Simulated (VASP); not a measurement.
BP: single point with PBEsol

BP:

```
CELL_PARAMETERS angstrom
3.08062 0.00000 0.00000
-1.54031 2.66790 0.00000
1.54031 -0.88930 2.72770
ATOMIC_POSITIONS crystal
B 0.00000 0.00000 0.00000
P 0.75000 0.25000 0.75000
```

| Item | Value |
| --- | --- |
| Program | VASP 6.6.1 |
| Task | single point |
| Functional | PBEsol |
| Potentials or basis | VASP PAW PBE potentials, release 64 (B, P) |
| Cutoff | 520 eV |
| k mesh | 9 × 9 × 10 |
| Occupations | gaussian, width 0.02 eV |
| Spin | no spin polarisation |

* Pressure: 7.0 GPa
* Largest force: 0.608 eV/Å
* Band gap on the k mesh: 0.71 eV, indirect (least direct gap 1.91 eV)

Forces in eV/Å, atoms in the order of the input:
```
B    0.000  0.000  0.608
P    0.000  0.000 -0.608
```

Stress tensor (GPa, compression positive):
```
 18.40   0.00   0.00
  0.00  18.40   0.00
  0.00   0.00 -15.96
```

Levels at points of the mesh, in eV from the valence-band top:
```tsv
k point	band 1	band 2	band 3	band 4	band 5	band 6	band 7	band 8	band 9
(0.00, 0.00, 0.00)	-16.02	-0.42	0.00	0.00	1.91	3.88	3.88	8.19	11.57
(0.00, 0.00, 0.50)	-13.20	-9.49	-1.38	-1.38	4.96	4.96	5.01	10.46	14.42
```

Wall time 42 s on 1 thread of Intel(R) Xeon(R) Platinum 8259CL CPU @ 2.50GHz (Skylake/Cascade Lake), on a shared host, peak memory 0.21 GiB.

Caveat: the PAW data sets were made with another functional, which shifts forces and pressure a little; an odd mesh through Γ misses points on the zone boundary, where band edges often lie. PBEsol gaps usually lie below the measured ones, often by a third to a half.
